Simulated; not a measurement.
## Sr3MgPtO6: what a change does to the field gradients

Base: a measured structure from the Crystallography Open Database (COD) whose atoms were relaxed with PBE, the cell held.

```
Sr Mg Pt O
1.0
     4.82160    2.78375    3.70373
    -4.82160    2.78375    3.70373
     0.00000   -5.56750    3.70373
Sr Mg Pt O
6 2 2 12
Direct
  0.61561 0.88439 0.25000
  0.25000 0.61561 0.88439
  0.88439 0.25000 0.61561
  0.38439 0.11561 0.75000
  0.75000 0.38439 0.11561
  0.11561 0.75000 0.38439
  0.25000 0.25000 0.25000
  0.75000 0.75000 0.75000
  0.00000 0.00000 0.00000
  0.50000 0.50000 0.50000
  0.28982 0.96417 0.09403
  0.09403 0.28982 0.96417
  0.96417 0.09403 0.28982
  0.40597 0.53583 0.21018
  0.53583 0.21018 0.40597
  0.21018 0.40597 0.53583
  0.71018 0.03583 0.90597
  0.90597 0.71018 0.03583
  0.03583 0.90597 0.71018
  0.59403 0.46417 0.78982
  0.46417 0.78982 0.59403
  0.78982 0.59403 0.46417
```

Atom numbers follow the list; atoms alike are taken as one site, whose name carries the number of the first.

Method: Kohn–Sham DFT, PBE, plane waves and PAW, scalar-relativistic, 420 eV cutoff, Γ-centred 3×3×3 k-points, Fermi–Dirac smearing 0.02 eV.

Problem. Variant: xy engineering shear strain of -3 %, ions relaxed. What happens to the gradients (10²¹ V/m²)?

Solution. 

| site | atoms | V_zz base | η base | V_zz variant | η variant |
| --- | --- | --- | --- | --- | --- |
| Sr1 | 1, 4 | 3.71 | 0.25 | 3.71 | 0.19 |
| Sr2 | 2, 5 | 3.71 | 0.25 | 3.57 | 0.73 |
| Sr3 | 3, 6 | 3.71 | 0.25 | 3.84 | 0.24 |
| Mg | 7, 8 | -1.18 | 0.00 | -1.20 | 0.08 |
| Pt9 | 9 | 1.69 | 0.00 | 2.08 | 0.51 |
| Pt10 | 10 | 1.69 | 0.00 | 1.97 | 0.81 |
| O11 | 11, 17 | 11.11 | 0.14 | 11.12 | 0.13 |
| O12 | 12, 18 | 11.11 | 0.14 | 11.20 | 0.14 |
| O13 | 13, 19 | 11.11 | 0.14 | 11.03 | 0.14 |
| O14 | 14, 20 | 11.11 | 0.14 | 11.21 | 0.14 |
| O15 | 15, 21 | 11.11 | 0.14 | 11.11 | 0.14 |
| O16 | 16, 22 | 11.11 | 0.14 | 11.03 | 0.13 |

The largest change of V_zz is on Pt9, from 1.69 to 2.08. The whole tensor moves most on Pt10, by 1.31 along its most changed direction. In per cent, |V_zz| changes by -4 to +3 on Sr, +1 on Mg, +17 to +23 on Pt, -1 to +1 on O (all sites that start above 0.5). Where |V_zz| stays above 0.1 and the axes keep their order, η moves most on Pt10, from 0.00 to 0.81. On Sr3 V_xx and V_yy change places (or their axes turn by over 50°), so the two values of η hide a larger change. The number of symmetry-distinct sites goes from 4 to 12.

Spin–orbit coupling is left out, which by the program's warning shifts gradients at and beside heavy atoms such as Pt by some per cent, and by up to a factor of two.

Time and hardware: of two timed runs behind this (inputs of 22 atoms), the shorter needed 46 s of wall time and the longer 3.4 min, on one thread of Arm Neoverse V1. Launch command: `dft run input.yaml --threads 1 --pin off --max-ram 3072MiB --backend cpu --events-out ev --progress --plain --runs-dir out`. The hosts were shared with other jobs. The program was a development build.
